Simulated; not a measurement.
**Defects and dopants in Al2O3**

Calculated with a plane-wave PAW code (scalar-relativistic, PAW set soft_2), not measured. The host crystal, relaxed (Kohn–Sham gap 5.85 eV):

```cif
data_structure
_symmetry_space_group_name_H-M 'P 1'
_symmetry_Int_Tables_number 1
_cell_length_a 5.1814
_cell_length_b 5.1814
_cell_length_c 5.1814
_cell_angle_alpha 55.294
_cell_angle_beta 55.294
_cell_angle_gamma 55.294
_cell_volume 87.61
loop_
_atom_site_label
_atom_site_type_symbol
_atom_site_fract_x
_atom_site_fract_y
_atom_site_fract_z
_atom_site_occupancy
Al1 Al 0.14787 0.14787 0.14787 1
Al2 Al 0.35213 0.35213 0.35213 1
Al3 Al 0.64787 0.64787 0.64787 1
Al4 Al 0.85213 0.85213 0.85213 1
O1 O 0.94384 0.55616 0.25000 1
O2 O 0.44384 0.75000 0.05616 1
O3 O 0.55616 0.25000 0.94384 1
O4 O 0.25000 0.94384 0.55616 1
O5 O 0.75000 0.05616 0.44384 1
O6 O 0.05616 0.44384 0.75000 1
```

Atoms are relaxed in small periodic supercells at the host's cell. Formation energies are those of the neutral defect, with atoms from and to the elements' standard states and no corrections; they are left out where an element with a U changes, an open 4f shell is known to end too high at times, atoms moved far or the cell holds a carrier in a band. Levels (charge-transition levels between lowest states, in eV over the host's valence band top) are given only between neighbouring charges that were both run, relaxed alike and hold no carrier in the host's bands; gaps are mostly too small at this level of theory, and levels shift with them. Distances are those to the atoms of the nearest element, out to 1.25 times the shortest (mean and range); atoms of other elements can lie among them. They are left out where the atom moved off its site or the cell is too small to hold the shell. Moments under 0.05 μB aren't shown.

| defect | method | host atoms | formation energy (eV) | moment on the added atom (μB) | nearest element, host → defect (Å) | levels (eV) | notes |
| --- | --- | --- | --- | --- | --- | --- | --- |
| H interstitial | PBE | 40 | 3.55 | 0.54 | – | – | c d |
| Li interstitial | PBE | 40 | – | – | 2 Al: 1.94 → 2.17 | – | c d f |
| O interstitial | PBE | 40 | – | – | – | – | c d e |
| B on an Al site | PBE | 40 | – | – | – | – | a b |
| Si on an Al site | PBE | 40 | 5.07 | 0.18 | 6 O: 1.93 (1.87 to 1.99) → 2.04 (1.76 to 2.31) | – | a |
| S on an O site | PBE | 40 | 6.63 | – | 4 Al: 1.93 (1.87 to 1.99) → 2.14 (2.09 to 2.18) | – | a |
| Ca on an Al site | PBE | 40 | – | – | 6 O: 1.93 (1.87 to 1.99) → 2.19 (2.09 to 2.29) | – | a f |
| Ti on an Al site | PBE | 40 | 1.50 | 0.67 | 6 O: 1.93 (1.87 to 1.99) → 2.02 (1.97 to 2.08) | – | a e |
| Zn on an Al site | PBE | 40 | ? | ? | ? | ? | a e |

Notes: a, atoms kept the symmetry of the start, so a distorted state could lie lower; b, atoms moved by 0.8 Å or more, so the name tells the start and not the end, and no energy is given; c, one start alone; d, one start site alone, and another structure may lie lower; e, the neutral cell has a partly filled level in the gap; f, the neutral cell holds a carrier in a band of the host.

Task: Fill in the withheld row.

Result: formation energy (eV): 6.12; moment on the added atom (μB): 0.13; nearest element, host → defect (Å): 6 O: 1.93 (1.87 to 1.99) → 2.05 (1.95 to 2.14); levels (eV): (0/-1) 0.66.

Among the PBE rows the formation energy rises in the order Ti on an Al site (1.50), H interstitial (3.55), Si on an Al site (5.07), Zn on an Al site (6.12), S on an O site (6.63).

Caveats: small cells.

Time and hardware: 42 of the runs behind this took 1.1 to 62 s of wall time each (median 9 s), on 8 threads of Arm Neoverse V1 or Arm Neoverse V2. Among them: PBE single point (7 runs, 40 atoms), 1.1 to 2.2 s each; PBE cell relaxation (7 runs, 10 atoms), 3 to 4.5 s each; PBE relaxation (16 runs, 40 to 41 atoms), 14 to 62 s each; PBE phonon run (5 runs), 42 to 56 s each. Launch command: `dft run input.yaml --threads 8 --pin off --max-ram 16384MiB --backend cpu --events-out ev --progress --plain --runs-dir out`. This isn't a like-for-like benchmark. The machines were shared with other jobs. The program was a development build.
